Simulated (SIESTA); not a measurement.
# Mg2Ge in SIESTA: the effect of basis

The system is Mg2Ge.

```
Ge Mg
1.0
     0.00000    3.18900    3.18900
     3.18900    0.00000    3.18900
     3.18900    3.18900    0.00000
Ge Mg
1 2
Direct
  0.00000 0.00000 0.00000
  0.75000 0.75000 0.75000
  0.25000 0.25000 0.25000
```

Alike in all runs:

* Program: SIESTA 5.4.2
* Task: band structure
* Functional: PBE
* Potentials or basis: PseudoDojo 0.4 standard (PBE files)
* Grid cutoff: 800 Ry
* Energy shift: 0.003 Ry
* k mesh: 7 × 7 × 7
* Occupations: fermi-dirac, width 0.05 eV
* Spin: no spin polarisation

```tsv
basis	pressure (GPa)
SZP	?
DZP	1.9
DZDP	1.9
TZP	2.0
TZDP	2.3
```

Q: What does the run with basis SZP give?

A: Pressure 3.5 GPa.

Caveats: the basis of atomic orbitals isn't converged, which shifts pressures, moduli and gaps.

Run times: 5 timed runs behind this (PBE band structure; inputs of 3 atoms) took 25 to 75 s of wall time each (median 45 s), on one thread of Arm Neoverse V2. The hosts were shared, so the times are rough.
